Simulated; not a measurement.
Layered crystal of PbI2, relaxed:

```
Pb I
1.0
     2.27797    1.31519   21.00118
    -2.27797    1.31519   21.00118
     0.00000   -2.63037   21.00118
Pb I
3 6
Direct
  0.44459 0.44459 0.44459
  0.00000 0.00000 0.00000
  0.55541 0.55541 0.55541
  0.36337 0.36337 0.36337
  0.63663 0.63663 0.63663
  0.14129 0.14129 0.14129
  0.85871 0.85871 0.85871
  0.25211 0.25211 0.25211
  0.74789 0.74789 0.74789
```

These are results of DFT PBE+D3(BJ), scalar-relativistic, plane waves, PAW, not measurements. Plane waves to 420 eV, a k mesh through Γ of 9×9×9 on the computed 9-atom cell and Gaussian smearing (0.02 eV); no spin polarisation.

(1) What does it cost to take out one layer and relax it free-standing?

Gaps are read on the k meshes alone.

Spin-orbit coupling is left out, which matters for the bands of heavy elements. An odd mesh misses points on the zone edge, so a gap read on it can be too wide.

## Answers

(1) 12.6 meV/Å² (75 meV/atom). The layer's area changes by -0.1 %. The gap on the mesh goes from 2.20 eV to 2.61 eV. The layer is isolated along c and computed on a 6×6×1 mesh.

The reference crystal is a form of PbI2, which isn't its usual structure.

Time and hardware: of two of the runs behind this (PBE+D3(BJ) cell relaxation; inputs of 3 to 9 atoms), the shorter needed 32 s of wall time and the longer 4.4 min, on one thread (processor not recorded). Launch command: `dft run input.yaml --threads 1 --pin off --max-ram 3072MiB --backend cpu --events-out ev --progress --plain --runs-dir out`. The program was a development build.
